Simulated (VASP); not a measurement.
# MgTe: response to an epitaxial strain

MgTe, P6_3mc (no. 186), 4 atoms in the cell. RPBE, relaxations at fixed in-plane lattice; PAW potentials Te, Mg (PBE set).

## Input

INCAR.step1:
```
SYSTEM = MgTe
ALGO = Normal ; EDIFF = 1E-8
EDIFFG = -0.002 ; ENCUT = 350
GGA = RP ; IBRION = 2
ISIF = 3 ; ISMEAR = 0
KPAR = 4 ; LASPH = .TRUE.
LCHARG = .FALSE. ; LREAL = .FALSE.
LWAVE = .FALSE. ; NELM = 100
NSW = 60 ; POTIM = 0.5
PREC = Accurate ; SIGMA = 0.05
```

INCAR.step2, as INCAR.step1 but for:
```
- EDIFFG = -0.002
+ EDIFFG = -5E-4
+ LATTICE_CONSTRAINTS = .FALSE. .FALSE. .TRUE.
```

KPOINTS:
```
Automatic mesh
0
Gamma
  8 8 4
  0 0 0
```

POSCAR.step1:
```
MgTe
1.0
    4.5200000000      0.0000000000      0.0000000000
   -2.2600000000      3.9144348300      0.0000000000
    0.0000000000      0.0000000000      7.3300000000
Te Mg
2 2
Direct
    0.6666666700      0.3333333300      0.8850000000
    0.3333333300      0.6666666700      0.3850000000
    0.6666666700      0.3333333300      0.5000000000
    0.3333333300      0.6666666700      0.0000000000
```

POSCAR.step2:
```
MgTe
1.0
    4.6578373207      0.0000000000      0.0000000000
   -2.3289186603      4.0338054517      0.0000000000
    0.0000000000      0.0000000000      7.5778500041
Te Mg
2 2
Direct
    0.6666666700      0.3333333300      0.8807769301
    0.3333333300      0.6666666700      0.3807769301
    0.6666666700      0.3333333300      0.5042230699
    0.3333333300      0.6666666700      0.0042230699
```

POSCAR.step4:
```
MgTe
1.0
    4.6345481341      0.0000000000      0.0000000000
   -2.3172740670      4.0136364245      0.0000000000
    0.0000000000      0.0000000000      7.5778500041
Te Mg
2 2
Direct
    0.6666666700      0.3333333300      0.8807769301
    0.3333333300      0.6666666700      0.3807769301
    0.6666666700      0.3333333300      0.5042230699
    0.3333333300      0.6666666700      0.0042230699
```

POSCAR.step6:
```
MgTe
1.0
    4.6461927274      0.0000000000      0.0000000000
   -2.3230963637      4.0237209381      0.0000000000
    0.0000000000      0.0000000000      7.5778500041
Te Mg
2 2
Direct
    0.6666666700      0.3333333300      0.8807769301
    0.3333333300      0.6666666700      0.3807769301
    0.6666666700      0.3333333300      0.5042230699
    0.3333333300      0.6666666700      0.0042230699
```

POSCAR.step8:
```
MgTe
1.0
    4.6694819140      0.0000000000      0.0000000000
   -2.3347409570      4.0438899653      0.0000000000
    0.0000000000      0.0000000000      7.5778500041
Te Mg
2 2
Direct
    0.6666666700      0.3333333300      0.8807769301
    0.3333333300      0.6666666700      0.3807769301
    0.6666666700      0.3333333300      0.5042230699
    0.3333333300      0.6666666700      0.0042230699
```

POSCAR.step10:
```
MgTe
1.0
    4.6811265073      0.0000000000      0.0000000000
   -2.3405632536      4.0539744790      0.0000000000
    0.0000000000      0.0000000000      7.5778500041
Te Mg
2 2
Direct
    0.6666666700      0.3333333300      0.8807769301
    0.3333333300      0.6666666700      0.3807769301
    0.6666666700      0.3333333300      0.5042230699
    0.3333333300      0.6666666700      0.0042230699
```

Commands (each step's output is kept before the next begins):
```
cat potpaw_PBE.64/Te/POTCAR potpaw_PBE.64/Mg/POTCAR > POTCAR
cp INCAR.step1 INCAR
cp POSCAR.step1 POSCAR
mpirun -np 4 vasp_std > vasp.out
# POSCAR: the relaxed cell with a and b scaled by 1
cp INCAR.step2 INCAR
cp POSCAR.step2 POSCAR
mpirun -np 4 vasp_std > vasp.out
cp CONTCAR POSCAR
mpirun -np 4 vasp_std > vasp.out
# POSCAR: the relaxed cell with a and b scaled by 0.995
cp POSCAR.step4 POSCAR
mpirun -np 4 vasp_std > vasp.out
cp CONTCAR POSCAR
mpirun -np 4 vasp_std > vasp.out
# POSCAR: the relaxed cell with a and b scaled by 0.9975
cp POSCAR.step6 POSCAR
mpirun -np 4 vasp_std > vasp.out
cp CONTCAR POSCAR
mpirun -np 4 vasp_std > vasp.out
# POSCAR: the relaxed cell with a and b scaled by 1.0025
cp POSCAR.step8 POSCAR
mpirun -np 4 vasp_std > vasp.out
cp CONTCAR POSCAR
mpirun -np 4 vasp_std > vasp.out
# POSCAR: the relaxed cell with a and b scaled by 1.005
cp POSCAR.step10 POSCAR
mpirun -np 4 vasp_std > vasp.out
cp CONTCAR POSCAR
mpirun -np 4 vasp_std > vasp.out
```

## Result

- d ln c / d ln a, c relaxed at each in-plane lattice: -0.77
- Biaxial modulus (GPa): 59

Cells held at set in-plane strains, c relaxed:

| In-plane strain (%) | c (Å) | In-plane stress (GPa, compression positive) | Energy (meV/atom) | Gap on the mesh (eV) |
|---|---|---|---|---|
| -0.5 | 7.6079 | 0.29 | 0.3 | 2.42 |
| -0.2 | 7.5930 | 0.14 | 0.1 | 2.41 |
| 0.0 | 7.5784 | -0.00 | 0.0 | 2.40 |
| 0.2 | 7.5639 | -0.15 | 0.1 | 2.37 |
| 0.5 | 7.5494 | -0.29 | 0.3 | 2.34 |

VASP 6.6.1 took 266 s on 4 cores (Intel Xeon Platinum 8488C (Sapphire Rapids)), a shared host.
